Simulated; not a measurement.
Relax this structure to zero stress and force, keeping its symmetry:

```
Li H Pd
1.0
    -1.53943    1.53943    5.11877
     1.53943   -1.53943    5.11877
     1.53943    1.53943   -5.11877
Li H Pd
2 2 1
Cartesian
  0.0000 0.0000 6.6050
  0.0000 0.0000 3.6326
  0.0000 0.0000 8.5654
  0.0000 0.0000 1.6722
  0.0000 0.0000 0.0000
```

Computed with DFT PBE+D3(BJ), scalar-relativistic, plane waves, PAW.

Plane waves to 420 eV, a k mesh through Γ of 16×16×16 on the computed 5-atom cell and Gaussian smearing (0.10 eV); no spin polarisation.

Problem. What does it relax to?

Solution. The volume goes down by 0.55 Å³/atom to 9.16 Å³/atom, and the energy falls by 5.6 meV/atom. Final structure:
```cif
data_structure
_symmetry_space_group_name_H-M 'I4/mmm'
_symmetry_Int_Tables_number 139
_cell_length_a 3.0140
_cell_length_b 3.0140
_cell_length_c 10.0824
_cell_angle_alpha 90.000
_cell_angle_beta 90.000
_cell_angle_gamma 90.000
_cell_volume 91.59
loop_
_atom_site_label
_atom_site_type_symbol
_atom_site_symmetry_multiplicity
_atom_site_Wyckoff_symbol
_atom_site_fract_x
_atom_site_fract_y
_atom_site_fract_z
_atom_site_occupancy
Li1 Li 4 e 0.50000 0.50000 0.14909 1
H1 H 4 e 0.50000 0.50000 0.33420 1
Pd1 Pd 2 a 0.00000 0.00000 0.00000 1
```

Cost: 1 run of about 1.8 core-minutes, on Intel Xeon Platinum 8259CL (Skylake/Cascade Lake) (shared hosts).